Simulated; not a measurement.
Structures of RbGeCl$_{3}$: which is lowest?

Plane-wave DFT with scalar-relativistic PAW potentials, cutoff 420 eV, Γ-centred meshes chosen by cell and gap, Gaussian smearing with energies taken to zero width. Every cell was relaxed (cell and atoms) in a run of its own, within the symmetry of its start. Functional: PBEsol.

Relaxed structures (starts from databases or built by putting these elements on another compound's sites):
A. P2_1/m, 10 atoms in the computed cell, a = 5.719 Å, b = 6.974 Å, c = 7.923 Å, β = 106.4°; sites (symmetry × multiplicity) Rb m × 2, Ge m × 2, Cl 1 × 4 + m × 2; start: database
B. Cmcm, 10 atoms in the computed cell, a = 3.968 Å, b = 13.320 Å, c = 10.162 Å; sites (symmetry × multiplicity) Rb m2m × 4, Ge 2/m.. × 4, Cl m.. × 8 + m2m × 4; start: built

Rank them by energy. Could pressure change the order?

| structure | group | E − E(lowest) (meV/atom) | V (Å³/atom) | gap on mesh (eV) |
| --- | --- | --- | --- | --- |
| A | P2_1/m | 0.0 | 30.31 | 3.55 |
| B | Cmcm | 34 | 26.86 | 2.27 |

A is lowest, 34 meV/atom under B. B is denser by 3.45 Å³/atom, so pressure favours it: ΔE/ΔV, with ΔE in eV and 1 eV/Å³ = 160.2 GPa, gives about 1.6 GPa for equal enthalpy if both cells were rigid, a rough figure since the two compress differently. Other structures may lie lower than all of these, and vibrations aren't counted.

Timing: of two timed runs behind this (PBEsol cell relaxation; inputs of 10 atoms), the shorter took 3.7 min of wall time and the longer 5 min, on one thread of Arm Neoverse V1. Launch command: `dft run input.yaml --threads 1 --pin off --max-ram 2560MiB --backend cpu --events-out ev --progress --plain --runs-dir out`. The hosts were shared, and the program was a development build.
